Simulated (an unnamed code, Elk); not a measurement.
Files that Elk wrote for ScB$_{2}$, in atomic units. Computed with DFT, PBE, all-electron APW+lo, Dirac cores, scalar-relativistic bands in Elk 11.2.3 with local patches.

```
CELL_PARAMETERS angstrom
3.15000 0.00000 0.00000
-1.57500 2.72798 0.00000
0.00000 0.00000 3.52000
ATOMIC_POSITIONS crystal
Sc 0.00000 0.00000 0.00000
B 0.33333 0.66667 0.50000
B 0.66667 0.33333 0.50000
```

The cell is COD entry 1510831, as deposited and not checked against the literature; nothing was relaxed.

Sampling and basis: a Γ-centred 11×11×8 k mesh, Fermi–Dirac smearing of 0.0816 eV, R·Kmax = 8 on the mean sphere radius, lmax = 10, no spin polarisation; the unnamed code's LAPW agrees with Elk's plain run of this crystal in finding no gap (where the two part, Elk's levels and gaps are left out).

Spin polarisation is left out, and whether a magnetic state lies lower isn't shown here.

EFG.OUT

```
(electric field gradient tensor is in Cartesian coordinates)
Species :    1 (Sc), atom :    1
 EFG tensor :
  0.6008102820E-01  0.2054092494E-10  0.2198303455E-16
  0.2054092494E-10  0.6008102821E-01 -0.1618586703E-16
  0.2198303455E-16 -0.1618586703E-16 -0.1201620564    
 trace :   0.4302114220E-15
 eigenvalues :
 -0.1201620564      0.6008102818E-01  0.6008102823E-01
Species :    2 (B), atom :    1
 EFG tensor :
  0.2970437415E-01 -0.9205439974E-10  0.5069890162E-18
 -0.9205439974E-10  0.2970437405E-01  0.2046957047E-15
  0.5069890162E-18  0.2046957047E-15 -0.5940874820E-01
 trace :   0.2081668171E-15
 eigenvalues :
 -0.5940874820E-01  0.2970437399E-01  0.2970437420E-01
Species :    2 (B), atom :    2
 EFG tensor :
  0.2970437415E-01 -0.9205422837E-10  0.4495506889E-16
 -0.9205422837E-10  0.2970437405E-01  0.6488948740E-17
  0.4495506889E-16  0.6488948740E-17 -0.5940874820E-01
 trace :  -0.9714451465E-16
 eigenvalues :
 -0.5940874820E-01  0.2970437399E-01  0.2970437420E-01
```

LINENGY.OUT

```
Species : 1 (Sc), atom : 1
 APW functions :
  l = 0, energy derivative = 0 :   0.1500000000    
  l = 1, energy derivative = 0 :   0.1500000000    
  l = 2, energy derivative = 0 :   0.1500000000    
  l = 3, energy derivative = 0 :   0.1500000000    
  l = 4, energy derivative = 0 :   0.1500000000    
  l = 5, energy derivative = 0 :   0.1500000000    
  l = 6, energy derivative = 0 :   0.1500000000    
  l = 7, energy derivative = 0 :   0.1500000000    
  l = 8, energy derivative = 0 :   0.1500000000    
  l = 9, energy derivative = 0 :   0.1500000000    
  l = 10, energy derivative = 0 :   0.1500000000    
 local-orbital functions :
  l.o. = 1, l = 0, energy derivative = 0 :   0.1500000000    
  l.o. = 1, l = 0, energy derivative = 1 :   0.1500000000    
  l.o. = 2, l = 1, energy derivative = 0 :   0.1500000000    
  l.o. = 2, l = 1, energy derivative = 1 :   0.1500000000    
  l.o. = 3, l = 2, energy derivative = 0 :   0.1500000000    
  l.o. = 3, l = 2, energy derivative = 1 :   0.1500000000    
  l.o. = 4, l = 0, energy derivative = 0 :   0.1500000000    
  l.o. = 4, l = 0, energy derivative = 0 :   -1.409897840    
  l.o. = 5, l = 1, energy derivative = 0 :   0.1500000000    
  l.o. = 5, l = 1, energy derivative = 0 :  -0.6046165302    
  l.o. = 6, l = 2, energy derivative = 0 :   0.1500000000    
  l.o. = 6, l = 2, energy derivative = 1 :   0.1500000000    
  l.o. = 6, l = 2, energy derivative = 2 :   0.1500000000    
Species : 2 (B), atom : 1
 APW functions :
  l = 0, energy derivative = 0 :   0.1500000000    
  l = 1, energy derivative = 0 :   0.1500000000    
  l = 2, energy derivative = 0 :   0.1500000000    
  l = 3, energy derivative = 0 :   0.1500000000    
  l = 4, energy derivative = 0 :   0.1500000000    
  l = 5, energy derivative = 0 :   0.1500000000    
  l = 6, energy derivative = 0 :   0.1500000000    
  l = 7, energy derivative = 0 :   0.1500000000    
  l = 8, energy derivative = 0 :   0.1500000000    
  l = 9, energy derivative = 0 :   0.1500000000    
  l = 10, energy derivative = 0 :   0.1500000000    
 local-orbital functions :
  l.o. = 1, l = 0, energy derivative = 0 :   0.1500000000    
  l.o. = 1, l = 0, energy derivative = 1 :   0.1500000000    
  l.o. = 2, l = 1, energy derivative = 0 :   0.1500000000    
  l.o. = 2, l = 1, energy derivative = 1 :   0.1500000000    
  l.o. = 3, l = 1, energy derivative = 0 :   0.1500000000    
  l.o. = 3, l = 1, energy derivative = 1 :   0.1500000000    
  l.o. = 3, l = 1, energy derivative = 2 :   0.1500000000    
Species : 2 (B), atom : 2
 APW functions :
  l = 0, energy derivative = 0 :   0.1500000000    
  l = 1, energy derivative = 0 :   0.1500000000    
  l = 2, energy derivative = 0 :   0.1500000000    
  l = 3, energy derivative = 0 :   0.1500000000    
  l = 4, energy derivative = 0 :   0.1500000000    
  l = 5, energy derivative = 0 :   0.1500000000    
  l = 6, energy derivative = 0 :   0.1500000000    
  l = 7, energy derivative = 0 :   0.1500000000    
  l = 8, energy derivative = 0 :   0.1500000000    
  l = 9, energy derivative = 0 :   0.1500000000    
  l = 10, energy derivative = 0 :   0.1500000000    
 local-orbital functions :
  l.o. = 1, l = 0, energy derivative = 0 :   0.1500000000    
  l.o. = 1, l = 0, energy derivative = 1 :   0.1500000000    
  l.o. = 2, l = 1, energy derivative = 0 :   0.1500000000    
  l.o. = 2, l = 1, energy derivative = 1 :   0.1500000000    
  l.o. = 3, l = 1, energy derivative = 0 :   0.1500000000    
  l.o. = 3, l = 1, energy derivative = 1 :   0.1500000000    
  l.o. = 3, l = 1, energy derivative = 2 :   0.1500000000
```

EVALCORE.OUT

```
Species :    1 (Sc), atom :    1
 n =  1, l =  0, k =  1 :   -160.9591205    
 n =  2, l =  0, k =  1 :   -16.81946229    
 n =  2, l =  1, k =  1 :   -13.76966466    
 n =  2, l =  1, k =  2 :   -13.59911655    
Species :    2 (B), atom :    1
 n =  1, l =  0, k =  1 :   -5.977711807    
Species :    2 (B), atom :    2
 n =  1, l =  0, k =  1 :   -5.977711807
```

Q: Convert the first atom's largest eigenvalue in EFG.OUT to Vzz in SI units.

A: Elk prints second derivatives of an electron's potential energy, so Vzz = −(-0.1202) × 9.7174×10²¹ V/m² = 1.17×10²¹ V/m².

Q: The reference level, the Fermi level, lies at 0.35454 Ha. How far below it, in eV, is the 1s level of the first atom?

A: 4389.6 eV.

Wall-clock times with 3 atoms in the input: unnamed code, 17 s, on one thread (processor not recorded). The unnamed code was a development build.
